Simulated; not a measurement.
**BW₂: experiment and calculation**

**Measured values to compare with.**

From a printed reference work, data compilation, original work of 1947, for a bulk crystal of BW2: lattice constant a 5.564 Å; lattice constant c 4.74 Å.

The runs below are set against these values where they give the same quantity.

Level of theory: DFT PBEsol, scalar-relativistic, plane waves, PAW.

Plane waves to 420 eV, a k mesh through Γ of 10×10×10 on the computed 6-atom cell and Gaussian smearing (0.10 eV); no spin polarisation.

Relaxed structure, symmetry kept:

```xyz
6
Lattice="-2.7681 2.7681 2.3753 2.7681 -2.7681 2.3753 2.7681 2.7681 -2.3753" Properties=species:S:1:pos:R:3 pbc="T T T"
B     0.0000    0.0000    1.1877
B     0.0000    0.0000    3.5630
W     0.9408    3.7089    0.0000
W     1.8274    0.9408    0.0000
W     1.8274   -0.9408    2.3753
W     0.9408    1.8274    2.3753
```

| Quantity | Value |
| --- | --- |
| Space group | I4/mcm (No. 140) |
| Volume per atom | 12.13 Å³ |
| Formation energy from the elements' standard states (uncorrected) | -0.300 eV/atom |
| Kohn–Sham band gap | none (metal) |
| Density of states at the Fermi level | 3.71 states/eV per cell |
| Löwdin character within 0.5 eV of the Fermi level | W 5d 88 % |
| Bulk modulus | 348 GPa |
| Its pressure derivative | 4.2 |
| Bader charges (e) | B (2 in the cell) -0.92, W (4 in the cell) 0.46 |

Spin-orbit coupling is left out, which matters for the bands of heavy elements.

A measured lattice constant a of BW2 is 5.564 Å (a printed reference work, data compilation, original work of 1947); the calculated 5.536 Å misses it by -0.5 %. Measured lattice constant c of BW2: 4.74 Å (a printed reference work, data compilation, original work of 1947). This calculation gives 4.751 Å (+0.2 %). The measured value has few digits, which limits the comparison. The calculation is for 0 K without zero-point motion.

Cost: 8 of the runs behind this took 0.59 to 61 s of wall time each (median 31 s), on 1 to 8 threads of Arm Neoverse V2 or Intel Xeon Platinum 8375C (Ice Lake), where recorded. For example: PBEsol fixed-volume relaxation (4 runs), 25 to 40 s each on 2 threads; PBEsol cell relaxation, 43 s on 2 threads; PBEsol single point, 61 s on 2 threads. The times give a sense of scale, and aren't a controlled comparison. Some hosts were shared, and the program was a development build.
